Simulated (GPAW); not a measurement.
The system is SiC (Moissanite 3C).

```
Si C
1.0
     0.00000    2.17900    2.17900
     2.17900    0.00000    2.17900
     2.17900    2.17900    0.00000
Si C
1 1
Direct
  0.00000 0.00000 0.00000
  0.75000 0.75000 0.75000
```

```yaml
Program: GPAW 26.7.0
Task: relaxation of cell and atoms
Functional: BLYP
Potentials_or_basis: PAW data sets generated in the run's folder for this functional
Cutoff: 800 eV
Basis: pw
k_mesh: 10 × 10 × 10
Occupations: fermi-dirac, width 0.05 eV
Spin: no spin polarisation
```

At the start: pressure 8.7 GPa; volume 10.35 Å³/atom.

**Question.** How do energy, volume and symmetry change on relaxing?

**Answer.** Over 3 steps the energy falls by 11.9 meV/atom and the volume is 10.76 Å³/atom (+4.0 %); space group F-43m (No. 216, to 0.05 Å).

The path:
| step | energy change (eV) | largest force (eV/Å) | pressure (GPa) | volume (Å³) |
| --- | --- | --- | --- | --- |
| 1 | 0.0000 | 0.0000 | 8.72 | 20.69 |
| 2 | -0.0119 | 0.0000 | 5.97 | 20.94 |
| 3 | -0.0237 | 0.0000 | 0.22 | 21.52 |

Final structure:
```
Si C
1.0
     0.00000    2.20770    2.20770
     2.20770    0.00000    2.20770
     2.20770    2.20770    0.00000
Si C
1 1
Cartesian
  0.0000 0.0000 0.0000
  3.3116 3.3116 3.3116
```

Caveat: the real-space grid changes only in steps as the cell moves.

The BLYP cell relaxation behind this (2 atoms in its input) needed 29 s on one thread of Arm Neoverse V2. The host was shared, so the time is rough.
